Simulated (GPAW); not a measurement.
Runs of GPAW 26.7.0 on InPd. The structure is cubic, space group Pm-3m (No. 221). Conventional cell: a = 3.272 Å, b = 3.272 Å, c = 3.272 Å, α = 90.00°, β = 90.00°, γ = 90.00°. In (site symmetry m-3m) has 8 Pd at 2.83 Å as nearest neighbours. Around Pd (site symmetry m-3m) lie 8 In at 2.83 Å. The cell comes from a database or a generator and needn't be the stable form of this composition.

| task | level | potentials or basis | spin | cell | k mesh | optimizer | fmax | max steps | convergence | band path | gap on the mesh (eV) | pressure (GPa) | relaxed volume (Å³/atom) |
| --- | --- | --- | --- | --- | --- | --- | --- | --- | --- | --- | --- | --- | --- |
| relaxation of cell and atoms | revPBE+D3(BJ) | the program's PAW data sets (release 1.2.1) made for this functional, pw | off | relaxed | 8 × 8 × 8 | FIRE | 0.01 eV/Å | 60 | density=1e-05 forces=0.0001 | - | none | 0.1 | 16.99 |
| band structure | LDA | the program's PAW data sets (release 1.2.1) made for this functional, other valence, pw | off | as given | 7 × 7 × 7 | - | - | - | - | GXMGRX,MR | - | -7.9 | - |
| relaxation of cell and atoms | revPBE+D4 | the program's PAW data sets (release 1.2.1) made for this functional, pw | off | relaxed | 8 × 8 × 8 | FIRE | 0.02 eV/Å | 100 | density=1e-05 forces=0.0001 | - | none | 0.0 | 17.39 |
| band structure | r2SCAN | GPAW PAW data sets (gpaw-data 1.2.1), pw | SOC, no magnetisation | as given | 7 × 7 × 7 | - | - | - | - | GXMGRX,MR | - | (b) | - |
| relaxation of cell and atoms | PBEsol+D4 | PAW data sets generated in the run's folder for this functional, pw | off | relaxed | 8 × 8 × 8 | BFGS | 0.01 eV/Å | 60 | density=1e-05 forces=0.0001 | - | none | 0.0 | (a) |
| band structure | PBEsol | PAW data sets generated in the run's folder for this functional, pw | SOC, no magnetisation | as given | 7 × 7 × 7 | - | - | - | - | GXMGRX,MR | - | -2.8 | - |
| relaxation of cell and atoms | RPBE+D4 | the program's PAW data sets (release 1.2.1) made for this functional, pw | off | relaxed | 8 × 8 × 8 | BFGS | 0.05 eV/Å | 40 | density=1e-05 forces=0.0001 | - | none | 0.0 | 17.42 |
| relaxation of cell and atoms | RPBE+D3(BJ) | the program's PAW data sets (release 1.2.1) made for this functional, pw | off | relaxed | 8 × 8 × 8 | LBFGS | 0.02 eV/Å | 100 | density=1e-05 forces=0.0001 | - | none | -0.1 | 14.80 |

Alike in all rows: cutoff (eV) 600; smearing fermi-dirac 0.05 eV.

Fill in the values left out.

(a) 16.80; (b) -0.2.

Caveats: the real-space grid changes only in steps as the cell moves (some runs); pairwise dispersion overbinds metals, which lowers pressure and volume (some runs); spin-orbit coupling was added after a scalar SCF, so levels and gaps hold it while energy, forces, pressure and moments don't (some runs); this program's spin-orbit splittings come out too wide for heavy elements (some runs); spin-orbit coupling is left out, which moves the levels of the heavy elements (some runs); the PAW data sets were made with another functional, which shifts forces and pressure a little (some runs); the volume moved by over 15 % at a fixed basis, so the end points are rough (some runs).

A k mesh can miss the band edges, and rows without SOC leave out spin-orbit coupling on In, Pd.

A gap of «none» marks a metal or a gap under the smearing width.

The runs don't all hold the same shells in valence.

Runs at the PBE level aren't shown here.

Timing: 8 timed runs behind this (inputs of 2 atoms) needed 31 s to 2.2 min of wall time each (median 65 s), on one thread of Intel Xeon Platinum 8259CL (Skylake/Cascade Lake) or Intel Xeon Platinum 8375C (Ice Lake). For example: LDA band structure, 31 s; revPBE+D4 cell relaxation, 49 s; RPBE+D4 cell relaxation, 58 s; r2SCAN band structure, 72 s; RPBE+D3(BJ) cell relaxation, 2 min; revPBE+D3(BJ) cell relaxation, 2.2 min. The times give a sense of scale, and aren't a controlled comparison. The hosts were shared with other jobs, which can slow a run.
